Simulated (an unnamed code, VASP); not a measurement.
**One calculation of CaS, two programs**

```xyz
2
Lattice="0.0000 2.8430 2.8430 2.7577 0.0000 2.8430 2.7577 2.8430 0.0000" Properties=species:S:1:pos:R:3 pbc="T T T"
Ca    0.0000    0.0000    0.0000
S     2.7577    2.8430    2.8430
```

Change from the starting cell: strain -0.0300 x Voigt [1, 0, 0, 0, 0, 0], atoms carried along.

Alike in both runs: task single point; functional PBEsol; k mesh 8 × 8 × 8; occupations gaussian, width 0.05 eV; no spin polarisation.

|  | VASP | unnamed code |
| --- | --- | --- |
| version | VASP 6.6.1 | unnamed code |
| potentials or method | VASP PAW PBE potentials, release 64 (Ca_sv, S) | scalar-relativistic, plane waves, PAW |
| plane-wave cutoff (eV) | 520 | 420 |
| valence electrons in the cell | 16 | 16 |

The unnamed code gave:

| Item | Value |
| --- | --- |
| gap on the k mesh at the Fermi level (eV) | 2.12 |
| least direct gap on the mesh (eV) | 2.95 |
| pressure (GPa) | 0.3 |
| largest component of the traceless stress (GPa) | 2.52 |

Question: Estimate VASP's values.

Answer: gap on the k mesh at the Fermi level (eV): 2.11; least direct gap on the mesh (eV): 2.95; pressure (GPa): 0.5; largest component of the traceless stress (GPa): 2.56.

Caveats: the PAW data sets were made with another functional, which shifts forces and pressure a little (VASP). A k mesh can miss the band edges.

Time and hardware:

- unnamed code: 3.6 s of wall time on 1 thread of an Arm Neoverse N1, started by `dft run input.yaml --threads 1 --pin off --max-ram 1228MiB --backend cpu --events-out ev --progress --plain --runs-dir out`.

Each run was timed once on a shared host, so it is rough. A run may also have computed things that aren't shown. The unnamed code was a development build. These times show the scale of the cost.
